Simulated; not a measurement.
# Al2O3: the cell at several levels of theory

How does the equilibrium cell of Al2O3 (database structure) depend on the functional? It is relaxed with PBE, r2SCAN and PBEsol.

Program: an electronic-structure code. PAW datasets, plane waves, zero pressure. The values are computed, spin-unpolarised, and not measurements.

## (1) The system as given

It is orthorhombic, Cmc2_1 (No. 36); conventional cell a = 9.671 Å, b = 5.504 Å, c = 4.925 Å, 13.11 Å³ an atom. Al has 4 O at 1.68–1.80 Å; O has 2 Al at 1.68 Å; O has 3 Al at 1.78–1.80 Å.

As a file:

```xyz
10
Lattice="4.8356 -2.7522 0.0000 4.8356 2.7522 0.0000 0.0000 0.0000 4.9245" Properties=species:S:1:pos:R:3 pbc="T T T"
Al    8.0449   -0.8834    4.5885
Al    1.6262   -0.8834    4.5885
Al    8.0449    0.8834    2.1263
Al    1.6262    0.8834    2.1263
O     4.8356   -1.5462    2.4088
O     7.5327   -0.6608    2.8933
O     2.1384   -0.6608    2.8933
O     7.5327    0.6608    0.4310
O     2.1384    0.6608    0.4310
O     4.8356    1.5462    4.8711
```

## (2) Relaxation with PBE

File input.yaml:

```yaml
crystal:
  lattice:
    - [4.83555843, -2.75216853, 0.0]
    - [4.83555843, 2.75216853, 0.0]
    - [0.0, 0.0, 4.92453293]
  atoms:
    - { symbol: Al, position: [0.99232898, 0.67136322, 0.93177223] }
    - { symbol: Al, position: [0.32863678, 0.00767102, 0.93177223] }
    - { symbol: Al, position: [0.67136322, 0.99232898, 0.43177223] }
    - { symbol: Al, position: [0.00767102, 0.32863678, 0.43177223] }
    - { symbol: O, position: [0.78089821, 0.21910179, 0.4891512] }
    - { symbol: O, position: [0.89893713, 0.65883601, 0.58752217] }
    - { symbol: O, position: [0.34116399, 0.10106287, 0.58752217] }
    - { symbol: O, position: [0.65883601, 0.89893713, 0.08752217] }
    - { symbol: O, position: [0.10106287, 0.34116399, 0.08752217] }
    - { symbol: O, position: [0.21910179, 0.78089821, 0.9891512] }
kpoints:
  mp_grid: { grid: [6, 6, 6] }
hamiltonian:
  xc: pbe
scf:
  occupations: { method: fermi_dirac, width: 0.02 }
relax:
  f_tol: 0.005
  cell: {}
```

The run is started by

```
$ dft run input.yaml --threads 4 --pin off --max-ram 6451MiB --backend cpu --events-out ev --progress --plain --runs-dir out
```

The runs that follow: Relaxation with r2SCAN; Relaxation with PBEsol.

What does the calculation give? Wanted: for each run, a; b; c; volume; space group; SCF geometries.

**Answer**, as computed:

```
 level  a (Å)  b (Å)  c (Å)  volume (Å³/atom)  space group  SCF geometries
   PBE  9.746  5.578  4.989            13.559       Cmc2_1               9
r2SCAN  9.669  5.510  4.929            13.130       Cmc2_1               7
PBEsol  9.705  5.531  4.941            13.262       Cmc2_1               9
```

In words: From the start to the first minimum the volume moved by +3.4 %. r2SCAN gives the smallest cell and PBE the largest; they differ by 3.3 % in volume, a mean of 1.1 % in length.

Wall times with 10 atoms in the input: PBEsol relaxation, 44 s; PBE relaxation, 46 s; r2SCAN relaxation, 61 s. They ran on 4 threads of Arm Neoverse V1. This isn't a like-for-like benchmark. The hosts were shared, and the program was a development build.
